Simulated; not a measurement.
# AlBO₃: the change of energy change and pressure with amplitude

All results are calculated. A normal mode of the cell frozen into a crystal at growing amplitude, by plane-wave density functional theory with PAW datasets, free energies less that of the undisturbed cell, pressure positive in compression; scalar-relativistic.

The cell before atoms are moved (space group R-3c, No. 167):
```
cell vectors (Å)
   2.2526     1.3005     4.6400
  -2.2526     1.3005     4.6400
   0.0000    -2.6010     4.6400
atoms (fractions of the cell vectors)
Al  0.50000  0.50000  0.50000
Al  0.00000  0.00000  0.00000
B   0.75000  0.75000  0.75000
B   0.25000  0.25000  0.25000
O   0.44230  0.05770  0.75000
O   0.75000  0.44230  0.05770
O   0.05770  0.75000  0.44230
O   0.55770  0.94230  0.25000
O   0.25000  0.55770  0.94230
O   0.94230  0.25000  0.55770
```

Settings of every row: functional PBE; dispersion none; spin none; wave cutoff 420 eV; k mesh 6x6x6; occupations gaussian; smearing width 0.05 eV; k shift 0x0x0; start relaxed.

Atom:
| element | mode x (displacement for amplitude 1) | mode y (displacement for amplitude 1) | mode z (displacement for amplitude 1) |
| --- | --- | --- | --- |
| Al | 0 | 0 | 0 |
| Al | 0 | 0 | 0 |
| B | -0.03 | 0.8794 | 0 |
| B | 0.03 | -0.8794 | 0 |
| O | -0.0326 | 0.9641 | -0.2635 |
| O | -0.0293 | 0.958 | 0.124 |
| O | -0.0363 | 0.9582 | 0.1395 |
| O | 0.0326 | -0.9641 | 0.2635 |
| O | 0.0293 | -0.958 | -0.124 |
| O | 0.0363 | -0.9582 | -0.1395 |

| row | amplitude (Å of the largest displacement) | energy change (meV a cell) | pressure (GPa) | force along mode (eV/Å) |
| --- | --- | --- | --- | --- |
| 1 | -0.3 | 1562 | 5.623 | 9.81 |
| 2 | -0.225 | 901 | 3.236 | 7.75 |
| 3 | -0.15 | 407.5 | 1.467 | 5.36 |
| 4 | -0.075 | 102.9 | 0.384 | 2.74 |
| 5 | 0 | 0 | 0.018 | 0 |
| 6 | 0.075 | 102.5 | 0.384 | -2.72 |
| 7 | 0.15 | ? | ? | ? |
| 8 | 0.225 | 891.2 | 3.256 | -7.63 |
| 9 | 0.2625 | 1197 | 4.389 | -8.67 |
| 10 | 0.3 | 1540.1 | 5.669 | -9.61 |

Question: what energy change and pressure should row 7 give?

Worked fit of energy change. Take t = amplitude, in Å of the largest displacement. The shown rows have t = -0.3, -0.225, -0.15, -0.075, 0, 0.075, 0.225, 0.2625, 0.3. Least squares give energy change = 9.82 − 27.31 × t + 17240.9 × t² meV a cell; a straight line predicts inner rows, each left out in turn, worse (root mean square 560 against 12 meV a cell). The rows lie off it by -7.7, 12.2, 5.7, -5.9, -9.8, -2.3, 14.7, 6.3, -13.2 (root mean square 9.5 meV a cell). The withheld row has t = 0.15, so the fit gives 9.82 − 27.31 × (0.15) + 17240.9 × (0.15)² = 393.6 meV a cell.

The calculation gave 404.5 meV a cell. The fit lies 10.9 meV a cell (2.7 % of the value, 0.7 % of the column's range) below it; its largest miss of a shown row is 14.7 meV a cell.

Worked fit of pressure. Take t = amplitude, in Å of the largest displacement. The shown rows have t = -0.3, -0.225, -0.15, -0.075, 0, 0.075, 0.225, 0.2625, 0.3. Least squares give pressure = 0.0454 + 0.0654 × t + 62.54 × t² GPa; a straight line predicts inner rows, each left out in turn, worse (root mean square 2 against 0.034 GPa). The rows lie off it by -0.031, 0.039, 0.024, -0.008, -0.027, -0.018, 0.030, 0.017, -0.025 (root mean square 0.026 GPa). The withheld row has t = 0.15, so the fit gives 0.0454 + 0.0654 × (0.15) + 62.54 × (0.15)² = 1.462 GPa.

The calculation gave 1.474 GPa. The fit lies 0.012 GPa (0.21 % of the column's range) below it; its largest miss of a shown row is 0.039 GPa.

The other values of row 7: force along mode -5.30 eV/Å.
